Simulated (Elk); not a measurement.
# BaS: spectra and momentum densities in Elk

What do optics, loss spectra, masses and momentum densities look like from an all-electron calculation? Runs: reference run (Elk).

Computed with Elk 11.2.3 (patched build) (DFT PBEsol, all-electron APW+lo, scalar-relativistic unless said, unless a step's input says otherwise).

3 further runs of the same task are left out: 3 set aside as unsound or not needed.

**Experimental background.**

Barium sulfide (BaS), rock-salt phase: experimental values

The values concern crystalline BaS in the rock-salt structure (Fm-3m), the stable form at ambient pressure. All except the X-ray emission energy are compiled in reference works and serve as general benchmarks, not as fine tests.

The cubic cell edge is 6.3875 Å at 294.15 K [5]; other compiled values are 6.384 Å [3] and 6.39 Å [4]. Thermal expansion makes the room-temperature edge larger than that of a static lattice at zero kelvin, by roughly 0.01–0.02 Å, and zero-point motion adds a smaller expansion. The compiled density is 4.25 g/cm³ [14], slightly below the value of about 4.3 g/cm³ that the cell edge implies.

The standard enthalpy of formation from the elements is −460.2 kJ/mol at 298 K [7], also compiled as −460 kJ/mol [8] and −460.0 kJ/mol [9]. The standard entropy is 78.2 ± 1.3 J/(K mol) at 298 K [1], with the same central value in a second work [2]. The molar heat capacity Cp is 49.4 J/(K mol) at 298.15 K [12].

At 2 K, the indirect gap from the valence band at Γ to the conduction band at X is 3.806 eV, and the direct gaps are 3.941 eV at X and 5.229 eV at Γ [3]. These are optical energies, probably of excitonic structures, so the corresponding quasiparticle gaps should be somewhat larger. A band gap of 3.78 eV is also compiled [11]. The excitonic absorption edge, read at the point of maximum slope, lies at approximately 4 eV [10]. Exciton binding places such an edge below the corresponding quasiparticle gap, and zero-point motion is expected to lower it further relative to a static-lattice calculation.

For the infrared-active mode, one work gives TO and LO wavenumbers of 158 and 230 cm⁻¹ [6], another 150 and 246 cm⁻¹ from infrared reflection [3]. The LO–TO splitting is thus 72 or 96 cm⁻¹. The static dielectric constant from infrared reflection is 11.3 [3].

In soft X-ray emission at the S L2,3 edge, a feature at about 147.1 ± 0.1 eV is assigned to emission involving bands derived from Ba 5p, after alignment of the measured and calculated energy scales [15]. The sample was commercial 99.7% powder, pressed on carbon tape and handled without air exposure. This is an absolute emission energy, not a depth below the valence band maximum.

Three values call for caution. A doublet splitting of 0.17 eV at the absorption edge is ascribed to the Γ exciton [10], but the edge lies near the direct gap at X, far below that at Γ, so the label is doubtful. An old cohesive energy of 226 kcal/mol, relative to neutral atoms [16], exceeds the roughly 220 kcal/mol implied by the formation enthalpy and usual atomization data. The dielectric constant of 19.27 at 1 MHz [13] is an old value, well above the later 11.3, and is unsuitable as a benchmark.

Sources

[1] a printed reference work, on thermochemical data of barium and beryllium compounds
[2] a printed reference work, on standard thermodynamic properties of inorganic substances
[3] a printed reference work, on optical properties of alkaline earth chalcogenide phosphors
[4] a printed reference work, on common cubic crystal structures and lattice constants
[5] a printed reference work, on lattice parameters of rock-salt type crystals
[6] a printed reference work, on refractive indices and optical phonon modes of crystals
[7] a printed reference work, on standard thermochemical data of inorganic substances
[8] a printed reference work, on thermodynamic functions of common elements and compounds
[9] a printed reference work, on standard thermodynamic data of inorganic compounds
[10] a printed reference work, on vacuum ultraviolet spectra of alkaline-earth sulphides
[11] a printed reference work, on electroluminescence in alkaline earth sulphide phosphors
[12] a printed reference work, on standard thermochemical properties of inorganic substances
[13] a printed reference work, on properties of refractory silicides, sulfides and tellurides
[14] a printed reference work, on physical properties of inorganic compounds
[15] "Satellite-Dominated Sulfur L2,3 X-ray Emission of Alkaline Earth Metal Sulfides" (2023, doi:10.1021/acsomega.2c07228)
[16] a printed reference work, on cohesive energies of ionic crystals

The values used for the comparison:

From a printed reference work, monograph, original work of 1988, for a bulk crystal of BaS at 2 K: band gap 3.806 eV (indirect).

The results are compared with them further down.

## (1) The starting structure

It takes space group Fm-3m (No. 225, cubic). The conventional cell has a = 6.388 Å, b = 6.388 Å, c = 6.388 Å, α = 90.00°, β = 90.00°, γ = 90.00°. Ba (site symmetry m-3m) has 6 S at 3.19 Å as nearest neighbours. S (site symmetry m-3m) has 6 Ba at 3.19 Å as nearest neighbours.

Coordinates:

```cif
data_structure
_symmetry_space_group_name_H-M 'Fm-3m'
_symmetry_Int_Tables_number 225
_cell_length_a 6.3875
_cell_length_b 6.3875
_cell_length_c 6.3875
_cell_angle_alpha 90.000
_cell_angle_beta 90.000
_cell_angle_gamma 90.000
_cell_volume 260.61
loop_
_atom_site_label
_atom_site_type_symbol
_atom_site_symmetry_multiplicity
_atom_site_Wyckoff_symbol
_atom_site_fract_x
_atom_site_fract_y
_atom_site_fract_z
_atom_site_occupancy
Ba1 Ba 4 a 0.00000 0.00000 0.00000 1
S1 S 4 b 0.50000 0.00000 0.00000 1
```

Cartesian axes are those of the input's lattice vectors. The structure goes back to a database entry.

## (2) Reference run, ground state, Elk

elk.in

```
tasks
  0

xctype
  22

rgkmax
  7.5

gmaxvr
  14.0

lmaxapw
  9

lmaxo
  7

lmaxi
  2

nrmtscf
  1.5

lradstp
  4

nempty
  5

epspot
  1e-06

epsengy
  0.0001

maxscl
  150

swidth
  0.001

sppath
  './'

avec
  0.00000000000 6.03531281052 6.03531281052
  6.03531281052 0.00000000000 6.03531281052
  6.03531281052 6.03531281052 0.00000000000

atoms
  2
  'Ba.in'
  1
  0.000000000000 0.000000000000 0.000000000000   0.000 0.000 0.000
  'S.in'
  1
  0.500000000000 0.500000000000 0.500000000000   0.000 0.000 0.000

ngridk
  6 6 6
```

The species files are Elk's own, with muffin-tin radii of S 2.2, Ba 2.8 bohr and local orbitals added for Ba f, S d.

Started as:

```sh
$ OMP_NUM_THREADS=1 elk
```

The terminal shows:

```text
┌─────────────────────────────────┐
│ Elk code version 11.2.3 started │
└─────────────────────────────────┘

Info(readinput): the functional depends on the density's gradient
 twice the muffin-tin radial points are taken where nrmtscf is not given

┌──────────────────┐
│ Current task : 0 │
└──────────────────┘

┌──────────────────┐
│ Elk code stopped │
└──────────────────┘
```

INFO.OUT:

```text
┌─────────────────────────┐
│ Elk code version 11.2.3 │
└─────────────────────────┘

All units are atomic (Hartree, Bohr, etc.)

┌─────────────────────────────────────────────────┐
│ Ground-state run starting from atomic densities │
└─────────────────────────────────────────────────┘

Lattice vectors :
   0.000000000       6.035312811       6.035312811
   6.035312811       0.000000000       6.035312811
   6.035312811       6.035312811       0.000000000

Reciprocal lattice vectors :
 -0.5205351822      0.5205351822      0.5205351822
  0.5205351822     -0.5205351822      0.5205351822
  0.5205351822      0.5205351822     -0.5205351822

Unit cell volume      :    439.6725469
Brillouin zone volume :   0.5641703471

Muffin-tin inner radius fraction :   0.1000000000E-01

Nuclei treated as point charges

Species : 1 (Ba)
 parameters loaded from : Ba.in
 name : barium
 nuclear charge    :   -56.00000000
 electronic charge :    56.00000000
 atomic mass :    250331.8071
 muffin-tin radius :    2.800000000
 number of radial points in muffin-tin :   1049
 inner part over the whole radius :   0.9883715327E-02
 number on inner part of muffin-tin    :    757
 approximate nuclear radius :   0.9171481901E-04
 number of mesh points to nuclear radius :    396
 atomic positions (lattice), magnetic fields (Cartesian) :
  1 :   0.00000000  0.00000000  0.00000000    0.00000000  0.00000000  0.00000000

Species : 2 (S)
 parameters loaded from : S.in
 name : sulphur
 nuclear charge    :   -16.00000000
 electronic charge :    16.00000000
 atomic mass :    58450.91931
 muffin-tin radius :    2.200000000
 number of radial points in muffin-tin :    597
 inner part over the whole radius :   0.9686679826E-02
 number on inner part of muffin-tin    :    421
 approximate nuclear radius :   0.6195814986E-04
 number of mesh points to nuclear radius :    199
 atomic positions (lattice), magnetic fields (Cartesian) :
  1 :   0.50000000  0.50000000  0.50000000    0.00000000  0.00000000  0.00000000

Total number of atoms per unit cell :    2
Total muffin-tin volume :    136.5545607
 ratio of muffin-tin to unit cell volume :   0.3105824133

Spin treatment :
 spin-unpolarised

Number of Bravais lattice symmetries :   48
Number of crystal symmetries         :   48
Crystal has inversion symmetry
Real symmetric eigensolver will be used

k-point grid :      6     6     6
k-point offset :    0.000000000       0.000000000       0.000000000
k-point set is reduced with full crystal symmetry group
Total number of k-points :       16

Muffin-tin radius times maximum |G+k| :    7.500000000
 using average radius
Maximum |G+k| for APW functions       :    3.000000000
Maximum (1/2)|G+k|²                   :    4.500000000
Maximum |G| for potential and density :    14.00000000
Constant for pseudocharge density :   10
 order of it for each species :   17  17
 order of it for pair densities of each species (exact exchange by exxq0 0: 18) :   14   8
Radial integration step length :    4

G-vector grid sizes :     40    40    40
Number of G-vectors :    20275

Maximum angular momentum used for
 APW functions            :    9
 outer part of muffin-tin :    7
 inner part of muffin-tin :    2

Total nuclear charge    :   -72.00000000
Total core charge       :    46.00000000
Total valence charge    :    26.00000000
Total excess charge     :    0.000000000
Total electronic charge :    72.00000000

Effective Wigner radius, rₛ :    1.133886056

Number of empty states         :     10
Total number of valence states :     24
Total number of core states    :     46

Third-order local-orbitals added for an l without core states : T
Total number of local-orbitals :     47

Exchange-correlation functional :     22     0     0
 PBEsol, Phys. Rev. Lett. 100, 136406 (2008)
 gradient requirement :    1
 generalised gradient approximation (GGA)

Smearing type :    3
 Fermi-Dirac
Smearing width :   0.1000000000E-02
Effective electronic temperature (K) :    315.7750248

Mixing type :    3
 Broyden mixing, J. Phys. A: Math. Gen. 17, L317 (1984)

Kohn-Sham potential initialised from atomic data

┌──────────────────────────────┐
│ Self-consistent loop started │
└──────────────────────────────┘

┌─────────────────┐
│ Loop number : 1 │
└─────────────────┘

Energies :
 Fermi                       :     0.12244018175086E-01
 sum of occupied eigenvalues :     -5239.4393003240
 electron kinetic            :      9083.9337595731
 core electron kinetic       :      8805.6813349792
 Coulomb                     :     -17399.124020311
 Coulomb potential           :     -14027.387964194
 nuclear-nuclear             :     -725.09304965581
 electron-nuclear            :     -19330.699304142
 Hartree                     :      2656.6683334865
 Madelung                    :     -10385.430038214
 xc potential                :     -295.98509570300
 exchange                    :     -216.07445795871
 correlation                 :     -4.1707835902181
 electron entropic           :    -0.22252448358406E-11
 total energy                :     -8535.4355022870

Density of states at Fermi energy :   0.9995277748E-07
 (states/Hartree/unit cell)

Estimated indirect band gap :   0.1104136017
 from k-point 1 to k-point 13
Estimated direct band gap   :   0.1121150346
 at k-point 13

Charges :
 core                        :    46.00000000
 valence                     :    26.00000000
 interstitial                :    3.642376920
 muffin-tins (core leakage)
  species : 1 (Ba)
   atom 1                    :    53.56737719     (  0.4630949839E-05)
  species : 2 (S)
   atom 1                    :    14.79024589     (  0.6917752965E-04)
 total in muffin-tins        :    68.35762308
 total calculated charge     :    71.99971159
 total charge                :    72.00000000
 error                       :   0.2884071892E-03

[... loops left out ...]

┌──────────────────┐
│ Loop number : 15 │
└──────────────────┘

Energies :
 Fermi                       :     0.16500567742067
 sum of occupied eigenvalues :     -5231.3878773072
 electron kinetic            :      9084.3310618538
 core electron kinetic       :      8805.7376700089
 Coulomb                     :     -17399.051898300
 Coulomb potential           :     -14026.349098373
 nuclear-nuclear             :     -725.09304965581
 electron-nuclear            :     -19331.507647269
 Hartree                     :      2657.5487986248
 Madelung                    :     -10385.877349113
 xc potential                :     -289.36984078784
 exchange                    :     -216.00219106023
 correlation                 :     -4.1729923820761
 electron entropic           :    -0.21086816399344E-11
 total energy                :     -8534.8960198884

Density of states at Fermi energy :   0.9995079814E-07
 (states/Hartree/unit cell)

Estimated indirect band gap :   0.7649239228E-01
 from k-point 1 to k-point 13
Estimated direct band gap   :   0.8053791185E-01
 at k-point 13

Charges :
 core                        :    46.00000000
 valence                     :    26.00000000
 interstitial                :    3.815289690
 muffin-tins (core leakage)
  species : 1 (Ba)
   atom 1                    :    53.68013959     (  0.4539558695E-05)
  species : 2 (S)
   atom 1                    :    14.50457072     (  0.6937223619E-04)
 total in muffin-tins        :    68.18471031
 total calculated charge     :    71.99970289
 total charge                :    72.00000000
 error                       :   0.2971079191E-03

┌──────────────────────────────┐
│ Self-consistent loop stopped │
└──────────────────────────────┘

Wrote STATE.OUT
```

Run time: 8.4 s. Hardware: 1 thread of Arm Neoverse V2, shared host; peak memory 0.08 GiB.

Gap on this mesh: 2.081 eV, least direct gap 2.192 eV.

## (3) Reference run, fine mesh, Elk

elk.in: that of step 2 with these lines changed.

```diff
@@ -1,3 +1,4 @@
 tasks
-  0
+  1
+  120
 
@@ -28,3 +29,3 @@
 nempty
-  5
+  22
 
@@ -37,3 +38,3 @@
 maxscl
-  150
+  1
 
@@ -41,2 +42,8 @@
   0.001
+
+lorbcnd
+  .true.
+
+nxlo
+  3
 
@@ -60,2 +67,2 @@
 ngridk
-  6 6 6
+  12 12 12
```

Started as:

```sh
$ OMP_NUM_THREADS=1 elk
```

The terminal shows:

```text
┌─────────────────────────────────┐
│ Elk code version 11.2.3 started │
└─────────────────────────────────┘

Info(readinput): the functional depends on the density's gradient
 twice the muffin-tin radial points are taken where nrmtscf is not given

┌──────────────────┐
│ Current task : 1 │
└──────────────────┘

┌────────────────────┐
│ Current task : 120 │
└────────────────────┘

Info(writepmat):
 momentum matrix elements written to file PMAT.OUT

┌──────────────────┐
│ Elk code stopped │
└──────────────────┘
```

INFO.OUT:

```text
┌─────────────────────────┐
│ Elk code version 11.2.3 │
└─────────────────────────┘

All units are atomic (Hartree, Bohr, etc.)

┌──────────────────────────────────────────┐
│ Ground-state run resuming from STATE.OUT │
└──────────────────────────────────────────┘

Lattice vectors :
   0.000000000       6.035312811       6.035312811
   6.035312811       0.000000000       6.035312811
   6.035312811       6.035312811       0.000000000

Reciprocal lattice vectors :
 -0.5205351822      0.5205351822      0.5205351822
  0.5205351822     -0.5205351822      0.5205351822
  0.5205351822      0.5205351822     -0.5205351822

Unit cell volume      :    439.6725469
Brillouin zone volume :   0.5641703471

Muffin-tin inner radius fraction :   0.1000000000E-01

Nuclei treated as point charges

Species : 1 (Ba)
 parameters loaded from : Ba.in
 name : barium
 nuclear charge    :   -56.00000000
 electronic charge :    56.00000000
 atomic mass :    250331.8071
 muffin-tin radius :    2.800000000
 number of radial points in muffin-tin :   1049
 inner part over the whole radius :   0.9883715327E-02
 number on inner part of muffin-tin    :    757
 approximate nuclear radius :   0.9171481901E-04
 number of mesh points to nuclear radius :    396
 atomic positions (lattice), magnetic fields (Cartesian) :
  1 :   0.00000000  0.00000000  0.00000000    0.00000000  0.00000000  0.00000000

Species : 2 (S)
 parameters loaded from : S.in
 name : sulphur
 nuclear charge    :   -16.00000000
 electronic charge :    16.00000000
 atomic mass :    58450.91931
 muffin-tin radius :    2.200000000
 number of radial points in muffin-tin :    597
 inner part over the whole radius :   0.9686679826E-02
 number on inner part of muffin-tin    :    421
 approximate nuclear radius :   0.6195814986E-04
 number of mesh points to nuclear radius :    199
 atomic positions (lattice), magnetic fields (Cartesian) :
  1 :   0.50000000  0.50000000  0.50000000    0.00000000  0.00000000  0.00000000

Total number of atoms per unit cell :    2
Total muffin-tin volume :    136.5545607
 ratio of muffin-tin to unit cell volume :   0.3105824133

Spin treatment :
 spin-unpolarised

Number of Bravais lattice symmetries :   48
Number of crystal symmetries         :   48
Crystal has inversion symmetry
Real symmetric eigensolver will be used

k-point grid :     12    12    12
k-point offset :    0.000000000       0.000000000       0.000000000
k-point set is reduced with full crystal symmetry group
Total number of k-points :       72

Muffin-tin radius times maximum |G+k| :    7.500000000
 using average radius
Maximum |G+k| for APW functions       :    3.000000000
Maximum (1/2)|G+k|²                   :    4.500000000
Maximum |G| for potential and density :    14.00000000
Constant for pseudocharge density :   10
 order of it for each species :   17  17
 order of it for pair densities of each species (exact exchange by exxq0 0: 18) :   14   8
Radial integration step length :    4

G-vector grid sizes :     40    40    40
Number of G-vectors :    20275

Maximum angular momentum used for
 APW functions            :    9
 outer part of muffin-tin :    7
 inner part of muffin-tin :    2

Total nuclear charge    :   -72.00000000
Total core charge       :    46.00000000
Total valence charge    :    26.00000000
Total excess charge     :    0.000000000
Total electronic charge :    72.00000000

Effective Wigner radius, rₛ :    1.133886056

Number of empty states         :     44
Total number of valence states :     58
Total number of core states    :     46

Conduction state local-orbitals added automatically
Third-order local-orbitals added for an l without core states : F
Total number of local-orbitals :    223

Exchange-correlation functional :     22     0     0
 PBEsol, Phys. Rev. Lett. 100, 136406 (2008)
 gradient requirement :    1
 generalised gradient approximation (GGA)

Smearing type :    3
 Fermi-Dirac
Smearing width :   0.1000000000E-02
Effective electronic temperature (K) :    315.7750248

Mixing type :    3
 Broyden mixing, J. Phys. A: Math. Gen. 17, L317 (1984)

Potential read in from STATE.OUT

┌──────────────────────────────┐
│ Self-consistent loop started │
└──────────────────────────────┘

┌─────────────────┐
│ Loop number : 1 │
└─────────────────┘

Reached self-consistent loops maximum

Energies :
 Fermi                       :     0.16384732354279
 sum of occupied eigenvalues :     -5231.3879417024
 electron kinetic            :      9084.3605163055
 core electron kinetic       :      8805.7374437564
 Coulomb                     :     -17399.080016841
 Coulomb potential           :     -14026.349148796
 nuclear-nuclear             :     -725.09304965581
 electron-nuclear            :     -19331.567119776
 Hartree                     :      2657.5801525912
 Madelung                    :     -10385.905442443
 xc potential                :     -289.39930921232
 exchange                    :     -216.00349046615
 correlation                 :     -4.1730156893669
 electron entropic           :    -0.21000475124336E-11
 total energy                :     -8534.8960066910

Density of states at Fermi energy :   0.1003335213E-06
 (states/Hartree/unit cell)

Estimated indirect band gap :   0.7649282862E-01
 from k-point 1 to k-point 43
Estimated direct band gap   :   0.8053832831E-01
 at k-point 43

Charges :
 core                        :    46.00000000
 valence                     :    26.00000000
 interstitial                :    3.815702913
 muffin-tins (core leakage)
  species : 1 (Ba)
   atom 1                    :    53.68009661     (  0.4539557459E-05)
  species : 2 (S)
   atom 1                    :    14.50420048     (  0.6937222470E-04)
 total in muffin-tins        :    68.18429709
 total calculated charge     :    71.99971392
 total charge                :    72.00000000
 error                       :   0.2860770794E-03

┌──────────────────────────────┐
│ Self-consistent loop stopped │
└──────────────────────────────┘
```

Run time: 13 s. Hardware: 1 thread of Arm Neoverse V2, shared host; peak memory 0.13 GiB.

Gap on this mesh: 2.081 eV, least direct gap 2.192 eV.

Levels at named points (eV over the valence top; four bands under the gap, four over):

```tsv
point	v4	v3	v2	v1	c1	c2	c3	c4
Γ	-10.29	0.00	0.00	0.00	3.50	3.88	3.88	3.88
L	-9.00	-1.91	-1.03	-1.03	5.40	5.56	6.36	6.36
X	-10.19	-0.46	-0.11	-0.11	2.08	6.00	6.02	7.59
W	-9.62	-1.08	-0.44	-0.44	4.20	4.20	6.32	6.85
```

(Continued in part 2 of 2.)
